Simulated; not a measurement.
Ta2O5:

```
Ta O
1.0
     3.67700    0.00000    0.00000
     0.00000    3.89700    0.00000
     0.00000    0.00000    6.21700
Ta O
2 5
Cartesian
  0.0000 0.0000 0.0000
  1.8385 0.0000 3.1085
  0.0000 1.9485 0.0000
  1.8385 0.0000 0.0000
  1.8385 1.9485 3.1085
  0.0000 0.0000 4.2338
  0.0000 0.0000 1.9832
```

| Quantity | Value |
| --- | --- |
| Program | unnamed code |
| Task | relaxation of cell and atoms |
| Functional | PBE |
| Potentials or basis | built-in PAW |
| Cutoff | 420 eV (not typed: the program's choice for these potentials) |
| k mesh | 5 × 5 × 4 |
| Occupations | fermi-dirac, width 0.05 eV |
| Spin | no spin polarisation |

At the start: volume 12.73 Å³/atom.

**Question.** How do energy, volume and symmetry change on relaxing?

**Answer.** It ends after 9 steps and the volume is 13.37 Å³/atom (+5.0 %); space group Pmmm (No. 47, to 0.05 Å).

The path:
```csv
step,energy change (eV),largest force (eV/Å),volume (Å³)
1,0.0000,0.8532,89.09
2,-0.1938,0.6032,93.52
3,-0.2083,0.0478,93.29
4,-0.2103,0.0031,93.24
5,-0.2102,0.0006,93.27
6,-0.2378,0.0011,93.27
7,-0.2376,0.0044,93.53
8,-0.2374,0.0001,93.58
9,-0.2388,0.0001,93.58
```

Final structure:
```cif
data_structure
_symmetry_space_group_name_H-M 'P 1'
_symmetry_Int_Tables_number 1
_cell_length_a 3.6922
_cell_length_b 3.8844
_cell_length_c 6.5251
_cell_angle_alpha 90.000
_cell_angle_beta 90.000
_cell_angle_gamma 90.000
_cell_volume 93.58
loop_
_atom_site_label
_atom_site_type_symbol
_atom_site_fract_x
_atom_site_fract_y
_atom_site_fract_z
_atom_site_occupancy
Ta1 Ta 0.00000 0.00000 0.00000 1
Ta2 Ta 0.50000 0.00000 0.50000 1
O1 O 0.00000 0.50000 0.00000 1
O2 O 0.50000 0.00000 0.00000 1
O3 O 0.50000 0.50000 0.50000 1
O4 O 0.00000 0.00000 0.67966 1
O5 O 0.00000 0.00000 0.32034 1
```

Caveat: the plane-wave basis is chosen anew once the cell has moved, so the energies of steps on either side of that aren't comparable; the pressure holds a Pulay correction of +0.6 GPa for the finite cutoff.

Run time: the PBE cell relaxation behind this (7 atoms in its input) took 16 s on 4 threads of Arm Neoverse V2, with a peak memory of 0.44 GiB. Launch command: `dft run input.yaml --threads 4 --pin off --max-ram 11264MiB --backend cpu --events-out ev --progress --plain --runs-dir out`. The host was shared, and the program was a development build.
